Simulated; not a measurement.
A run of the program:

Contents of input.yaml:

```yaml
crystal:
  lattice:
    - [0.0, 3.224, 3.224]
    - [3.224, 0.0, 3.224]
    - [3.224, 3.224, 0.0]
  atoms:
    - { symbol: Bi, position: [0.5, 0.5, 0.5] }
    - { symbol: Pr, position: [0.0, 0.0, 0.0], spin: 2.0, spin_axis: [0.707107, 0.707107, 0.0] }
kpoints:
  mp_grid: { grid: [5, 5, 5] }
  band_path:
    path:
      - [0.0, 0.0, 0.0]
      - [0.5, 0.0, 0.5]
      - [0.5, 0.25, 0.75]
      - [0.375, 0.375, 0.75]
      - [0.0, 0.0, 0.0]
      - [0.5, 0.5, 0.5]
      - [0.625, 0.25, 0.625]
      - [0.5, 0.25, 0.75]
    npoints: 8
scf:
  occupations: { method: methfessel_paxton, width: 0.15 }
hamiltonian:
  xc: pbe
  dispersion: d3bj
  pseudopotentials: { kind: all_electron, lapw: { basis_error: 0.001 } }
magnetization:
  noncollinear: true
  spin_orbit: true
output:
  forces: true
  stress: true
  eigenvalues: true
```

Potentials or basis: all-electron LAPW, relativistic spinors.

Run with:

```sh
$ dft run input.yaml --threads 2 --pin off --max-ram 6144MiB --backend cpu --events-out ev --progress --plain --runs-dir out
```

Hardware: 2 threads of AMD EPYC 7R43 64-Core Processor (Zen 3), with other jobs on the host.

Estimate the wall time of this run.

Run time: 7.3 min on 2 threads of AMD EPYC 7R43 64-Core Processor (Zen 3), on a shared host, peak memory 0.8 GiB. Counts: scf iterations 39, plane waves 411, k points 27, bands 86.
